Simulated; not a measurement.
**Guessed and relaxed cells of TiRu**

A trial structure of TiRu was built thus: random cell by space group and Wyckoff sites (P-3m1, No. 164). The dimensions are guesses.

start.xyz

```xyz
4
Lattice="3.5881 0.0000 0.0000 -1.7940 3.1074 0.0000 0.0000 0.0000 4.9760" Properties=species:S:1:pos:R:3 pbc="T T T"
Ti    0.0000    2.0716    2.6006
Ti    1.7940    1.0358    2.3754
Ru    0.0000    2.0716    0.5028
Ru    1.7940    1.0358    4.4732
```

The calculation used DFT PBE, scalar-relativistic, plane waves, PAW. Cutoff 420 eV, Gaussian smearing, Γ-centred meshes. Cell and atoms relax first on a coarse mesh and then on a finer one. In between, the cell is made exact in the group found at 0.06 Å. In metals the finer mesh still leaves noise of several meV/atom or more. The steps can't lower the symmetry of their start. No spin polarisation in the relaxation; trial moments died out in a coarse test.

end.xyz

```xyz
4
Lattice="4.0786 0.0000 0.0000 -2.0393 3.5322 0.0000 0.0000 0.0000 5.1566" Properties=species:S:1:pos:R:3 pbc="T T T"
Ti    0.0000    2.3548    3.4022
Ti    2.0393    1.1774    1.7544
Ru    0.0000    2.3548    0.8743
Ru    2.0393    1.1774    4.2823
```

The symmetry stays P-3m1 (No. 164). The volume per atom grows by 33.9 %, from 13.9 to 18.6 Å³. The shortest distance goes from 2.08 Å (Ti–Ti) to 2.51 Å (Ti–Ru). The energy falls by about 1.7 eV/atom (the start's value is from the coarse mesh). The end is written in a standard setting, so origin, axes and order of atoms can differ from the start's.

| Item | Value |
| --- | --- |
| Volume per atom | 18.57 Å³ |
| Density | 6.66 g/cm³ |
| Energy over the elements | +0.25 eV/atom |
| Gap on the 12×12×10 mesh of the 4-atom cell | 0 eV (a metal) |

Energies over the elements count from the elements' standard structures at the same level, with no fitted energy shifts. It can't be a ground state, since the elements alone are lower.

The last run used Gaussian smearing of 0.10 eV. Symmetry constrained the relaxation, so the result can be a saddle point. In all, the 3 runs took 5.1 min on 1 thread of AMD EPYC (Zen 3), with other jobs on the host. Another cell of TiRu relaxed alike, in Pm-3m (a cell as deposited in COD), lies 1.00 eV/atom lower, so this cell isn't the stable form at this level.
